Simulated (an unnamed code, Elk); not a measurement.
## Where the states of Ti3Hg lie

```
Ti Hg
1.0
     4.16540    0.00000    0.00000
     0.00000    4.16540    0.00000
     0.00000    0.00000    4.16540
Ti Hg
3 1
Direct
  0.00000 0.50000 0.50000
  0.50000 0.00000 0.50000
  0.50000 0.50000 0.00000
  0.00000 0.00000 0.00000
```

The cell is COD entry 1522698, as deposited and not checked against the literature; nothing was relaxed.

No spin–orbit coupling, which matters for the heavy atoms here.

Computed with Elk 11.2.3 with local patches, DFT, PBE, all-electron APW+lo, Dirac cores, scalar-relativistic bands.

The runs use a Γ-centred 7×7×7 k mesh, Fermi–Dirac smearing of 0.0272 eV, R·Kmax = 8 on the mean sphere radius, lmax = 10, no spin polarisation; the unnamed code's LAPW agrees with Elk's plain run of this crystal in finding no gap (where the two part, Elk's levels and gaps are left out).

States per eV and cell, averaged over 0.6 eV, from -8.4 to 5.9 eV, with energies (bin centres) from the Fermi level; empty bins are left out. The partial columns, the largest 4 alone, are parts inside the muffin-tin spheres by angular momentum, or the part between the spheres (interstitial), summed over atoms of an element.

```csv
E (eV),total,Ti d,Hg d,interstitial,Hg p
-8.2,0.01,0.00,0.00,0.00,0.00
-7.6,9.79,0.13,8.52,0.85,0.00
-7.1,8.02,0.08,7.01,0.66,0.01
-6.5,0.75,0.01,0.10,0.27,0.01
-5.9,1.49,0.08,0.11,0.52,0.01
-5.3,0.69,0.07,0.02,0.23,0.00
-4.2,0.07,0.00,0.00,0.04,0.01
-3.6,0.61,0.06,0.01,0.32,0.07
-3.0,1.94,0.35,0.03,0.95,0.18
-2.4,1.35,0.29,0.03,0.63,0.15
-1.9,2.15,0.67,0.06,0.91,0.25
-1.3,4.21,1.89,0.08,1.56,0.36
-0.7,5.29,2.84,0.10,1.66,0.40
-0.1,6.40,4.14,0.15,1.71,0.10
0.5,6.01,4.21,0.10,1.36,0.10
1.0,3.78,2.65,0.06,0.80,0.09
1.6,5.01,4.13,0.08,0.67,0.03
2.2,10.35,8.72,0.20,1.16,0.02
2.8,5.93,4.93,0.12,0.64,0.02
3.3,2.45,2.28,0.00,0.14,0.01
3.9,2.19,1.66,0.02,0.27,0.12
4.5,2.55,1.65,0.03,0.41,0.17
5.1,1.84,0.91,0.03,0.41,0.14
5.7,1.18,0.45,0.03,0.32,0.09
```

(1) Which of the resolved shells contributes most within 0.3 eV of the Fermi level?

(2) Where is the centre of the filled Ti d states between -15 eV and the top of the filled states?

## Answers

(1) Ti d, with 66 % of all states there; Ti p follows with 3 %.

(2) -1.12 eV from the Fermi level.

Wall-clock with 4 atoms in the input: unnamed code, 32 s, on one thread (processor not recorded). The unnamed code was a development build.
